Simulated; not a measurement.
VIr:

```
CELL_PARAMETERS angstrom
2.76974 0.00000 0.00000
0.00000 2.76974 0.00000
0.00000 0.00000 3.65100
ATOMIC_POSITIONS crystal
Ir 0.00000 0.00000 0.00000
V 0.50000 0.50000 0.50000
```

```yaml
Program: an electronic-structure code
Task: relaxation of cell and atoms
Functional: LDA
Potentials_or_basis: all-electron LAPW, scalar-relativistic
Basis_error_allowed: 0.001 eV/atom
k_mesh: 7 × 7 × 5
Occupations: fermi-dirac, width 0.05 eV
Spin: collinear spin, ferromagnetic start
Starting_moments: "[0.6, 2.0] μB"
```

At the start: volume 14.00 Å³/atom.

How do energy, volume and symmetry change on relaxing?

Over 5 steps the energy falls by 45.4 meV/atom and the volume is 13.18 Å³/atom (-5.9 %); space group P4/mmm (No. 123, to 0.05 Å); moment 0.00 μB per cell.

The path:
```
step  energy change (eV)  largest force (eV/Å)  volume (Å³)
   1              0.0000                0.0000        28.01
   2             -0.0896                0.0000        26.54
   3             -0.0907                0.0000        26.35
   4             -0.0907                0.0000        26.37
   5             -0.0907                0.0000        26.37
```

Final structure:
```xyz
2
Lattice="2.7071 0.0000 0.0000 0.0000 2.7071 0.0000 0.0000 0.0000 3.5979" Properties=species:S:1:pos:R:3 pbc="T T T"
Ir    0.0000    0.0000    0.0000
V     1.3536    1.3536    1.7989
```

Caveat: the k mesh is thin for a metal, which can move the energy by tens of meV per atom; the starting moments weren't kept.

Cost: the LDA cell relaxation behind this (2 atoms in its input) needed 73 s of wall time on 2 threads of Arm Neoverse V1, with a peak memory of 0.45 GiB. Command: `dft run input.yaml --threads 2 --pin off --max-ram 6144MiB --backend cpu --events-out ev --progress --plain --runs-dir out`. The host was shared, so the time is rough. The program was a development build.
